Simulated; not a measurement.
The following input was run with an electronic-structure code.

```yaml
crystal:
  lattice:
    - [4.8872961588, 0.0, 0.0]
    - [-2.4436480794, 4.2325226293, 0.0]
    - [0.0, 0.0, 3.9712646186]
  atoms:
    - { symbol: "Y", position: [0.0, 0.0, 0.0] }
    - { symbol: Cu, position: [0.5, 0.0, 0.5] }
    - { symbol: Cu, position: [0.5, 0.5, 0.5] }
    - { symbol: Cu, position: [0.0, 0.5, 0.5] }
    - { symbol: Cu, position: [0.3333333333, 0.6666666667, 0.0] }
    - { symbol: Cu, position: [0.6666666667, 0.3333333333, 0.0] }
basis:
  ecutwfc: 420
kpoints:
  mp_grid: { grid: [9, 9, 10] }
hamiltonian:
  xc: pbe
scf:
  occupations: { method: gaussian, width: 0.1 }
output:
  forces: true
  stress: true
  eigenvalues: true
relax:
  adjacent_minimum: "off"
  f_tol: 0.01
  max_steps: 30
  cell: { stress_tol: 0.1, fix: [volume] }
```

Launched with
```bash
dft run input.yaml --threads 1 --pin off --max-ram 2560MiB --backend cpu --events-out ev --progress --plain --runs-dir out
```

The calculation used DFT PBE, scalar-relativistic, plane waves, PAW.

From the run's log, abridged (final results; tables in files aren't shown):

```
SCF 4 converged in 8 iterations: F = -36975.457336 eV  dr2 = 3.38e-13
SCF converged after 8 iterations
Free energy (F): -36975.457336 eV
Harris-Foulkes:  -36975.457336 eV  (|F-HF|=0.00e0)
Internal energy: -36975.439722 eV  (E = F + TS)
E sigma→0 (E₀):  -36975.448529 eV
Entropy (-TS):   -0.017614 eV (-2.936 meV/atom)
Fermi energy:    16.284808 eV
--- Per-component energies (eV) ---
  E_band       = -1932.521912
  E_kinetic    = 1812.495179
  E_local      = -24025.160360  (includes V_loc(G=0)·N_el)
  E_nonlocal   = 1981.293208
  E_hartree    = 10683.766585
  E_xc         = -627.289242
  E_vxc        = -785.205012  (∫ρ·V_xc dr)
  E_paw        = -11124.043263  (= ΣΔE_a)
  E_vpaw       = -2283.479700  (= ΣTr[D̂ρ^β])
  E_aug_tail   = 0.001515  (compensation charges beyond the density's cutoff)
  E_ewald      = -15676.503346
  E_smearing   = -0.017614  (= −TS)
--- Forces (eV/Å), atoms counted from 1 ---
  atom   1  Y      0.00000000     0.00000000     0.00000000
  atom   2  Cu     0.00000000     0.00000000     0.00000000
  atom   3  Cu     0.00000000     0.00000000     0.00000000
  atom   4  Cu     0.00000000     0.00000000     0.00000000
  atom   5  Cu     0.00000000     0.00000000     0.00000000
  atom   6  Cu     0.00000000     0.00000000     0.00000000
--- Stress (GPa, compression-positive) ---
       12.813401       0.000000       0.000000
        0.000000      12.813401       0.000000
        0.000000       0.000000      12.811776
  P = ⅓ Tr σ = 12.8129 GPa (128.129 kbar)
--- Band table (eV; the first three rows and the last of 72) ---
  k-point 0: bands = ["-96.8214", "-96.8189", "-96.6854", "-96.6732", "-96.6732", "-54.2209", "-54.1874", "-54.1874", "-54.1866", "-54.1798", "-54.1798", "-54.1182", "-54.0707", "-54.0707", "-54.0370", "-54.0370", "-54.0175", "-54.0128", "-53.9903", "-53.9903", "-26.2202", "-6.2797", "-6.2797", "-6.2499", "7.2820", "10.8573", "11.6868", "11.6868", "11.8133", "11.8133", "11.8191", "11.9185", "12.0748", "12.0748", "12.2639", "12.6649", "12.6649", "12.9368", "12.9368", "13.3056", "13.4256", "13.4256", "13.7103", "13.7131", "13.7131", "13.7845", "13.7845", "14.4990", "14.4990", "14.5999", "15.8799", "16.2954", "16.2954", "16.5002", "17.2085", "17.7576", "17.7576", "19.6953", "19.6953", "22.6703" ...
  k-point 1: bands = ["-96.8213", "-96.8189", "-96.6854", "-96.6732", "-96.6732", "-54.2183", "-54.1913", "-54.1886", "-54.1886", "-54.1795", "-54.1795", "-54.1134", "-54.0709", "-54.0709", "-54.0358", "-54.0358", "-54.0202", "-54.0128", "-53.9905", "-53.9905", "-26.2197", "-6.2787", "-6.2787", "-6.2621", "7.3895", "10.8695", "11.6545", "11.6545", "11.6556", "11.8453", "11.8453", "11.8483", "12.0971", "12.0971", "12.5918", "12.7167", "12.7167", "12.8891", "12.8891", "13.2685", "13.4925", "13.4925", "13.7075", "13.7246", "13.7246", "13.7979", "13.7979", "14.4148", "14.4148", "14.5999", "15.7447", "15.8866", "16.2475", "16.2475", "17.5107", "17.5107", "17.7185", "20.0627", "20.0627", "23.1369" ...
  k-point 2: bands = ["-96.8210", "-96.8189", "-96.6857", "-96.6732", "-96.6732", "-54.2111", "-54.2017", "-54.1914", "-54.1914", "-54.1784", "-54.1784", "-54.1030", "-54.0716", "-54.0716", "-54.0329", "-54.0329", "-54.0275", "-54.0128", "-53.9909", "-53.9909", "-26.2181", "-6.2938", "-6.2760", "-6.2760", "7.7061", "10.8798", "11.3492", "11.5792", "11.5792", "11.9188", "11.9357", "11.9357", "12.1694", "12.1694", "12.8036", "12.8036", "12.8129", "12.8129", "13.0786", "13.1649", "13.6296", "13.6296", "13.6999", "13.7595", "13.7595", "13.8631", "13.8631", "14.1917", "14.1917", "14.6000", "14.6205", "15.9071", "16.1020", "16.1020", "17.0638", "17.0638", "18.3824", "20.8564", "20.8564", "22.5859" ...
  k-point 71: bands = ["-96.8197", "-96.8197", "-96.6797", "-96.6797", "-96.6732", "-54.2011", "-54.2011", "-54.1995", "-54.1878", "-54.1878", "-54.1746", "-54.0593", "-54.0593", "-54.0576", "-54.0374", "-54.0374", "-54.0259", "-54.0253", "-54.0253", "-54.0078", "-26.2130", "-6.3678", "-6.2850", "-6.2850", "10.7551", "10.7551", "11.0943", "11.0943", "11.6093", "11.7515", "12.2030", "12.2301", "12.2301", "12.3129", "12.3129", "12.7777", "12.7777", "12.8930", "12.9419", "12.9419", "13.2472", "13.4348", "13.5567", "13.5595", "13.5595", "13.6819", "13.7396", "13.7396", "14.0479", "14.2203", "14.2203", "15.0466", "15.0466", "15.8099", "16.2532", "19.3105", "19.3105", "19.4351", "19.4351", "20.902 ...
--- Relaxed structure (3 steps of the walk, 3 accepted, 1 SCFs on fresh bases) ---
  F+E_penalty+E_count = -36975.45733648 eV   max|allowed force component| = 2.776e-17 eV/Å   (the final SCF, on the basis selected at the relaxed cell)
  cell:  # Å, volume = 82.1480 Å³
    - [4.88208632, 0.0, 0.0]
    - [-2.44104316, 4.22801077, 0.0]
    - [0.0, 0.0, 3.97974487]
  atoms:
    - { symbol: Y, position: [0.0, 0.0, 0.0] }
    - { symbol: Cu, position: [0.50000000, 0.0, 0.49999999] }
    - { symbol: Cu, position: [0.5, 0.5, 0.49999999] }
    - { symbol: Cu, position: [0.0, 0.5, 0.49999999] }
    - { symbol: Cu, position: [0.33333333, 0.66666666, 0.0] }
    - { symbol: Cu, position: [0.66666666, 0.33333333, 0.0] }
```

The relaxation met its thresholds.

The run took 45 s on 1 thread of Intel(R) Xeon(R) 6975P-C (Granite Rapids), on a shared host, peak memory 0.59 GiB.